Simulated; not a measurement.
ZrPRu:

```
Ru Zr P
1.0
     6.45438    0.00000    0.00000
    -3.22719    5.58966    0.00000
     0.00000    0.00000    3.80105
Ru Zr P
3 3 3
Direct
  0.00000 0.24439 0.50000
  0.24439 0.00000 0.50000
  0.75561 0.75561 0.50000
  0.00000 0.58407 0.00000
  0.58407 0.00000 0.00000
  0.41593 0.41593 0.00000
  0.00000 0.00000 0.00000
  0.33333 0.66667 0.50000
  0.66667 0.33333 0.50000
```

The cell is a database's computed one.

```yaml
Program: an electronic-structure code
Task: relaxation of cell and atoms
Functional: PBEsol
Potentials_or_basis: built-in PAW
Cutoff: "420 eV (not typed: the program's choice for these potentials)"
k_mesh: 5 × 5 × 7
Occupations: fermi-dirac, width 0.05 eV
Spin: no spin polarisation
Hubbard_terms: Ru d U = 5 eV, Zr d U = 5 eV
```

At the start: volume 15.24 Å³/atom.

Problem. Where does the relaxation end?

Solution. It ends after 6 steps and the volume is 15.26 Å³/atom (+0.1 %); space group P-62m (No. 189, to 0.05 Å).

The path:
| step | energy change (eV) | largest force (eV/Å) | volume (Å³) |
| --- | --- | --- | --- |
| 1 | 0.0000 | 0.6217 | 137.13 |
| 2 | -0.0398 | 0.2123 | 137.26 |
| 3 | -0.0491 | 0.0242 | 137.27 |
| 4 | -0.0492 | 0.0055 | 137.36 |
| 5 | -0.0492 | 0.0022 | 137.33 |
| 6 | -0.0492 | 0.0023 | 137.33 |

Final structure:
```
CELL_PARAMETERS angstrom
6.41852 0.00000 0.00000
-3.20926 5.55860 0.00000
0.00000 0.00000 3.84903
ATOMIC_POSITIONS crystal
Ru 0.00000 0.24932 0.50000
Ru 0.24932 0.00000 0.50000
Ru 0.75068 0.75068 0.50000
Zr 0.00000 0.58044 0.00000
Zr 0.58044 0.00000 0.00000
Zr 0.41956 0.41956 0.00000
P 0.00000 0.00000 0.00000
P 0.33333 0.66667 0.50000
P 0.66667 0.33333 0.50000
```

Caveat: the plane-wave basis is chosen anew once the cell has moved, so the energies of steps on either side of that aren't comparable; U without spin polarisation on a metal has little footing; the PAW data sets come from PBE, with cores solved anew for the run's functional, which leaves a small shift of forces and pressure; the U is typed as a test and isn't derived for this compound.

The PBEsol+U cell relaxation behind this (9 atoms in its input) took 30 s on 4 threads of Arm Neoverse V2, with a peak memory of 0.66 GiB. Launch command: `dft run input.yaml --threads 4 --pin off --max-ram 11264MiB --backend cpu --events-out ev --progress --plain --runs-dir out`. The host was shared, and the program was a development build.
